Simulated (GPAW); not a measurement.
ZrB2:

```xyz
3
Lattice="3.1700 0.0000 0.0000 -1.5850 2.7453 0.0000 0.0000 0.0000 3.5330" Properties=species:S:1:pos:R:3 pbc="T T T"
Zr    0.0000    0.0000    0.0000
B     1.5850    0.9151    1.7665
B     0.0000    1.8302    1.7665
```

- Program: GPAW 26.7.0
- Task: relaxation of cell and atoms
- Functional: PBEsol
- Dispersion: D3(BJ)
- Potentials or basis: PAW data sets generated in the run's folder for this functional
- Cutoff: 800 eV
- Basis: pw
- k mesh: 7 × 7 × 5
- Occupations: fermi-dirac, width 0.05 eV
- Spin: no spin polarisation

At the start: pressure -10.5 GPa; volume 10.25 Å³/atom.

**Question.** How do energy, volume and symmetry change on relaxing?

**Answer.** Over 24 steps the energy falls by 14.7 meV/atom and the volume is 9.81 Å³/atom (-4.3 %); space group P6/mmm (No. 191, to 0.05 Å).

Step by step:
| step | energy change (eV) | largest force (eV/Å) | pressure (GPa) | volume (Å³) |
| --- | --- | --- | --- | --- |
| 1 | 0.0000 | 0.0000 | -10.51 | 30.75 |
| 2 | -0.0123 | 0.0000 | -9.01 | 30.54 |
| 3 | -0.0299 | 0.0000 | -6.12 | 30.16 |
| 4 | -0.0422 | 0.0000 | -2.13 | 29.68 |
| 5 | -0.0414 | 0.0000 | 2.45 | 29.16 |
| 6 | -0.0416 | 0.0000 | 2.35 | 29.17 |
| 7 | -0.0420 | 0.0000 | 2.15 | 29.19 |
| 8 | -0.0424 | 0.0000 | 1.86 | 29.22 |
| 9 | -0.0429 | 0.0000 | 1.50 | 29.26 |
| 10 | -0.0434 | 0.0000 | 1.07 | 29.31 |
| 11 | -0.0438 | 0.0000 | 0.61 | 29.36 |
| 12 | -0.0441 | 0.0000 | 0.13 | 29.41 |
| 13 | -0.0442 | 0.0000 | -0.37 | 29.47 |
| 14 | -0.0442 | 0.0000 | -0.37 | 29.47 |
| 15 | -0.0442 | 0.0000 | -0.36 | 29.47 |
| 16 | -0.0442 | 0.0000 | -0.35 | 29.46 |
| 17 | -0.0442 | 0.0000 | -0.33 | 29.46 |
| 18 | -0.0442 | 0.0000 | -0.31 | 29.46 |
| 19 | -0.0442 | 0.0000 | -0.29 | 29.46 |
| 20 | -0.0442 | 0.0000 | -0.26 | 29.45 |
| 21 | -0.0442 | 0.0000 | -0.22 | 29.45 |
| 22 | -0.0442 | 0.0000 | -0.18 | 29.44 |
| 23 | -0.0442 | 0.0000 | -0.13 | 29.44 |
| 24 | -0.0442 | 0.0000 | -0.08 | 29.43 |

Final structure:
```yaml
crystal:
  lattice:
    - [3.13099, 0.00000, 0.00000]
    - [-1.56549, 2.71152, 0.00000]
    - [0.00000, 0.00000, 3.46687]
  atoms:
    - { symbol: Zr, position: [0.00000, 0.00000, 0.00000] }
    - { symbol: B, position: [0.66667, 0.33333, 0.50000] }
    - { symbol: B, position: [0.33333, 0.66667, 0.50000] }
```

Caveat: the real-space grid changes only in steps as the cell moves; pairwise dispersion overbinds metals, which lowers pressure and volume.

The PBEsol+D3(BJ) cell relaxation behind this (3 atoms in its input) took 3.1 min (wall time) on one thread of Arm Neoverse V2. The host was shared, so the time is rough.
